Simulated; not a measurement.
## How much do the gradients of K2ZnH4 depend on the method?

Cell: a computed structure from the Materials Project (it need not be an observed phase).

Space group Pnma (No. 62); a = 7.7273, b = 5.7802, c = 10.1879 Å.

```
site  Wyckoff  site symmetry       x       y       z
  K1       4c            .m.  0.6593  0.2500  0.0916
  K5       4c            .m.  0.9864  0.2500  0.8127
  Zn       4c            .m.  0.7356  0.2500  0.4182
 H13       8d              1  0.8125  0.4820  0.3457
 H21       4c            .m.  0.5242  0.2500  0.4123
 H25       4c            .m.  0.3077  0.2500  0.9291
```

One atom of each set is listed.

First run. Computed with an electronic-structure code: DFT, PBE, plane waves and PAW, scalar-relativistic, 420 eV cutoff, Γ-centred 4×5×3 k-points, Fermi–Dirac smearing 0.02 eV.

```
site  V_zz (10²¹ V/m²)     η
  K1              0.46  0.13
  K5             -0.52  0.86
  Zn              0.99  0.66
 H13              0.75  0.04
 H21              0.78  0.03
 H25              0.70  0.01
```

Second run. The same atoms and settings, except that the functional is r2SCAN and the cutoff is 500 eV.

(1) Given the first result, estimate the second.

Results:

(1) 

```
site   V_zz     η  change of V_zz
  K1   0.51  0.16           +0.05
  K5  -0.56  0.89           -0.04
  Zn   1.00  0.58           +0.01
 H13   0.73  0.05           -0.02
 H21   0.76  0.04           -0.02
 H25   0.69  0.01           -0.01
```

The largest change of V_zz is on K1, from 0.46 to 0.51. In per cent, |V_zz| changes by +8 on K, +1 on Zn, -2 on H (all sites that start above 0.5).

For the second run: With these PAW files V_zz is typically within 2 to 3 % of all-electron values, but misses above 10 % occur on Zn.

Run times: of two timed runs behind this (inputs of 28 atoms), the shorter took 26 s of wall time and the longer 46 s, on one thread of AMD EPYC 9R45 (Zen 5). Launch command: `dft run input.yaml --threads 1 --pin off --max-ram 2560MiB --backend cpu --events-out ev --progress --plain --runs-dir out`. The hosts were shared with other jobs. The program was a development build.
